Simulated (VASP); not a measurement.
A run of VASP 6.6.1:

The input INCAR:

```
SYSTEM = GaAgS2
ALGO = Normal ; EDIFF = 1E-7
ENCUT = 520 ; GGA = PE
ISIF = 2 ; ISMEAR = -1
LASPH = .True. ; LCHARG = .True.
LELF = .True. ; LREAL = .False.
LVHAR = .True. ; LWAVE = .False.
NBANDS = 46 ; NELM = 60
PREC = Accurate ; SIGMA = 0.05
```

File KPOINTS:

```
k-points
0
Gamma
  5 5 5
  0 0 0
```

Contents of POSCAR:

```
GaAgS2
1.0
    4.0664465683     -4.0671056232      0.0000000000
    4.0664465683      4.0671056232      0.0000000000
   -4.0592258432      0.0000000000      5.1972312823
Ag Ga S
2 2 4
Direct
    0.1181659700      0.8722514400      0.5060386900
    0.8722514400      0.1181659700      0.0060386900
    0.6187343100      0.3692767100      0.5062666500
    0.3692767100      0.6187343100      0.0062666500
    0.7039799700      0.9945745200      0.2548551900
    0.4960802500      0.2829368300      0.7578384600
    0.9945745200      0.7039799700      0.7548551900
    0.2829368300      0.4960802500      0.2578384600
```

Potentials or basis: VASP PAW PBE potentials, release 64 (Ag, Ga_d, S).

Launch:

```bash
$ cat potpaw_PBE.64/Ag/POTCAR potpaw_PBE.64/Ga_d/POTCAR potpaw_PBE.64/S/POTCAR > POTCAR
$ mpirun -np 1 vasp_std > vasp.out
```

Hardware: 1 thread of Intel(R) Xeon(R) Platinum 8488C (Sapphire Rapids), with other jobs on the host.

Task: How long does it take, and how much memory?

Result: It took 4.5 min on 1 thread of Intel(R) Xeon(R) Platinum 8488C (Sapphire Rapids), on a shared host, peak memory 0.48 GiB. Counts: scf iterations 17, k points 39.
